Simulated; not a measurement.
All cells below were computed with PBEsol (plane-wave PAW, no spin polarisation, atoms fixed as given).

Question: Rank them by formation energy per atom at these unrelaxed geometries, against the elements' usual phases, most negative first.
A.
YSi2Pd2 (420 eV, 9×9×9 mesh on the cell that ran, as a rule the primitive one, gaussian 0.2967 eV)
Space group I4/mmm (No. 139). a = 4.119 Å, b = 4.119 Å, c = 9.827 Å, α = 90.00°, β = 90.00°, γ = 90.00°
| atom | site | symmetry | x | y | z |
| --- | --- | --- | --- | --- | --- |
| Y | 2a | 4/mmm | 0.0000 | 0.0000 | 0.0000 |
| Pd | 4d | -4m2 | 0.5000 | 0.0000 | 0.7500 |
| Si | 4e | 4mm | 0.5000 | 0.5000 | 0.8750 |
B.
BaGaGeH (420 eV, 7×7×5 mesh on the cell that ran, as a rule the primitive one, fermi-dirac 0.0231 eV)
```
Ba H Ge Ga
1.0
     4.30937    0.00000    0.00000
    -2.15468    3.73202    0.00000
     0.00000    0.00000    5.27994
Ba H Ge Ga
1 1 1 1
Direct
  0.00000 0.00000 0.00000
  0.66670 0.33330 0.87590
  0.33330 0.66670 0.45550
  0.66670 0.33330 0.54230
```
C.
KTlO2F2 (420 eV, 9×9×9 mesh on the cell that ran, as a rule the primitive one, cold 0.2327 eV)
```
F O K Tl
1.0
     1.32272   -4.04088    0.00000
     0.00000    2.23692   -3.61586
     5.51105    4.04088    0.00000
F O K Tl
2 2 1 1
Direct
  0.35600 0.64400 0.06800
  0.64400 0.35600 0.93200
  0.10200 0.89800 0.30600
  0.89800 0.10200 0.69400
  0.50000 0.50000 0.50000
  0.00000 0.00000 0.00000
```

Answer: A (-1.00 eV), C (-0.86 eV), B (-0.56 eV).

Origins: YSi2Pd2, a database entry at a rescaled volume; KTlO2F2, a known structure type with other elements, at an estimated volume; BaGaGeH, a known structure type with other elements, at an estimated volume. Caveats for one or more cells: wide smearing; many states at the Fermi level without spin polarisation, so a magnetic state may lie lower; the mesh misses a band edge that the path finds.

Run times: 3 timed runs behind this (inputs of 4 to 6 atoms) took 50 to 58 s of wall time each, on one thread (processor not recorded). The program was a development build.
